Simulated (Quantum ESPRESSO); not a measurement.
A run of Quantum ESPRESSO 7.5:

File pw.in:

```
&CONTROL
  calculation = 'scf'
  prefix = 'pwscf'
  outdir = './tmp'
  pseudo_dir = './pseudo'
  tprnfor = .true.
  tstress = .true.
  disk_io = 'low'
/
&SYSTEM
  ibrav = 0
  nat = 3
  ntyp = 2
  ecutwfc = 72
  nbnd = 20
  input_dft = 'vdw-df2-b86r'
  occupations = 'smearing'
  smearing = 'fd'
  degauss = 0.00367493
/
&ELECTRONS
  conv_thr = 6d-10
  electron_maxstep = 120
  mixing_beta = 0.5
/
ATOMIC_SPECIES
Sn   118.7100 Sn.upf
S     32.0600 S.upf
CELL_PARAMETERS angstrom
   3.6390000000    0.0000000000    0.0000000000
  -1.8195000000    3.1514664444    0.0000000000
   0.0000000000    0.0000000000    5.8680000000
ATOMIC_POSITIONS crystal
Sn     0.0000000000    0.0000000000    0.0000000000
S      0.6666666667    0.3333333333    0.7500000000
S      0.3333333333    0.6666666667    0.2500000000
K_POINTS automatic
6 6 4 0 0 1
```

relax.in

```
&CONTROL
  calculation = 'relax'
  prefix = 'pwscf'
  outdir = './tmp'
  pseudo_dir = './pseudo'
  tprnfor = .true.
  tstress = .true.
  disk_io = 'low'
  nstep = 40
  forc_conv_thr = 0.0001
  etot_conv_thr = 1d-06
/
&SYSTEM
  ibrav = 0
  nat = 3
  ntyp = 2
  ecutwfc = 72
  nbnd = 20
  input_dft = 'vdw-df2-b86r'
  occupations = 'smearing'
  smearing = 'fd'
  degauss = 0.00367493
/
&ELECTRONS
  conv_thr = 6d-10
  electron_maxstep = 120
  mixing_beta = 0.5
/
&IONS
  ion_dynamics = 'bfgs'
/
ATOMIC_SPECIES
Sn   118.7100 Sn.upf
S     32.0600 S.upf
CELL_PARAMETERS angstrom
   3.6390000000    0.0000000000    0.0000000000
  -1.8195000000    3.1514664444    0.0000000000
   0.0000000000    0.0000000000    5.8680000000
ATOMIC_POSITIONS crystal
Sn     0.0000000000    0.0000000000    0.0000000000
S      0.6666666667    0.3333333333    0.7500000000
S      0.3333333333    0.6666666667    0.2500000000
K_POINTS automatic
6 6 4 0 0 1
```

File scf2.in:

```
&CONTROL
  calculation = 'scf'
  prefix = 'pwscf'
  outdir = './tmp'
  pseudo_dir = './pseudo'
  tprnfor = .true.
  tstress = .true.
  disk_io = 'low'
/
&SYSTEM
  ibrav = 0
  nat = 3
  ntyp = 2
  ecutwfc = 72
  nbnd = 20
  input_dft = 'vdw-df2-b86r'
  occupations = 'fixed'
/
&ELECTRONS
  conv_thr = 1d-13
  electron_maxstep = 120
  mixing_beta = 0.5
  startingpot = 'file'
  startingwfc = 'file'
/
ATOMIC_SPECIES
Sn   118.7100 Sn.upf
S     32.0600 S.upf
CELL_PARAMETERS angstrom
   3.6390000000    0.0000000000    0.0000000000
  -1.8195000000    3.1514664444    0.0000000000
   0.0000000000    0.0000000000    5.8680000000
ATOMIC_POSITIONS crystal
Sn     0.0000000000    0.0000000000    0.0000000000
S      0.6666666667    0.3333333333    0.7437005689
S      0.3333333333    0.6666666667    0.2562994311
K_POINTS automatic
6 6 4 0 0 1
```

Contents of ph.in:

```
phonons of SnS2
&INPUTPH
  prefix = 'pwscf'
  outdir = './tmp'
  tr2_ph = 1d-16
  fildyn = 'dyn'
  niter_ph = 60
  alpha_mix(1) = 0.7
  epsil = .true.
/
0.0000000000 0.0000000000 0.0000000000
```

Contents of dynmat.in:

```
&INPUT
  fildyn = 'dyn'
  asr = 'crystal'
  lperm = .true.
  filout = 'dynmat.eig'
/
```

Contents of dynmat_lo.in:

```
&INPUT
  fildyn = 'dyn'
  asr = 'crystal'
  filout = 'dynmat_lo.eig'
  q(1) = 0
  q(2) = 0
  q(3) = 1
/
```

Potentials or basis: PseudoDojo 0.4.1 SR PBE standard.

Launch:

```console
$ OMP_NUM_THREADS=1 pw.x -in pw.in > pw.out
$ OMP_NUM_THREADS=1 pw.x -in relax.in > relax.out
$ OMP_NUM_THREADS=1 pw.x -in scf2.in > scf2.out
$ OMP_NUM_THREADS=1 ph.x -in ph.in > ph.out
$ OMP_NUM_THREADS=1 dynmat.x -in dynmat.in > dynmat.out
$ OMP_NUM_THREADS=1 dynmat.x -in dynmat_lo.in > dynmat_lo.out
```

Hardware: 1 thread of Arm Neoverse V1, with other jobs on the host.

Task: Estimate the wall time of this run.

Result: Wall time 24 min on 1 thread of Arm Neoverse V1, with other jobs on the host, peak memory 0.24 GiB. Counts: scf iterations 49, bands 20, ion steps 6, k points 20, g dense 37493.
